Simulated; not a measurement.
# GaAs: competing structures

These are results of an electronic-structure code, DFT r2SCAN, scalar-relativistic, plane waves, PAW, not measurements. All cells share a 500 eV cutoff and Γ-centred k meshes spaced at most 0.3 Å⁻¹ (0.19 for metals, 2π included).

These are static lattice energies at zero pressure. Only the structures computed here compete, so a lower one can exist. For metals, differences of a few meV/atom aren't resolved. No run is spin-polarised.

```csv
#,started from,space group,atoms,V (Å³/atom),ΔE (meV/atom),gap on mesh (eV)
1,database cell,F-43m (No. 216),2,22.7,0,0.96
2,database cell,P6_3mc (No. 186),4,22.7,10,0.96
3,database cell,Pa-3 (No. 205),16,21.1,163,0.00
4,rock salt type,Fm-3m (No. 225),2,18.9,418,0.00
5,database cell,I-4m2 (No. 119),2,18.7,482,0.00
6,CuAu (L1_0) type,P4/mmm (No. 123),2,18.6,778,0.00
```

The lowest structure: Space group F-43m (No. 216), cubic, a = 5.666 Å. Around Ga lie 4 As at 2.45 Å; As is coordinated by 4 Ga at 2.45 Å. Its energy against the elements is -0.451 eV/atom. The zero of energy is the lowest elemental structures computed at the same level; no fitted shifts are applied.

Space group F-43m (No. 216). a = 5.666 Å, b = 5.666 Å, c = 5.666 Å, α = 90.00°, β = 90.00°, γ = 90.00°
| atom | site | symmetry | x | y | z |
| --- | --- | --- | --- | --- | --- |
| Ga | 4a | -43m | 0.0000 | 0.0000 | 0.0000 |
| As | 4d | -43m | 0.2500 | 0.2500 | 0.7500 |

The second: Space group P6_3mc (No. 186), hexagonal, a = 3.993 Å, c = 6.588 Å. Around Ga lie 4 As at 2.45–2.46 Å; around As lie 4 Ga at 2.45–2.46 Å.

Which structure would take over first under pressure, if all were incompressible?

Number 3, Pa-3 (No. 205), has the least ΔE/ΔV: 163 meV/atom over 22.74 − 21.09 Å³/atom, about 16 GPa. This crude estimate ignores compression.

Timing: 20 of the runs behind this (inputs of 2 to 16 atoms) took 3.3 s to 10 min of wall time each (median 21 s), on 1 to 8 threads of various AMD EPYC, Arm Neoverse and Intel Xeon processors (where recorded). Launch command of the longest: `dft run input.yaml --threads 1 --pin off --max-ram 3072MiB --backend cpu --events-out ev --progress --plain --runs-dir out`. Some hosts were shared, and the program was a development build.
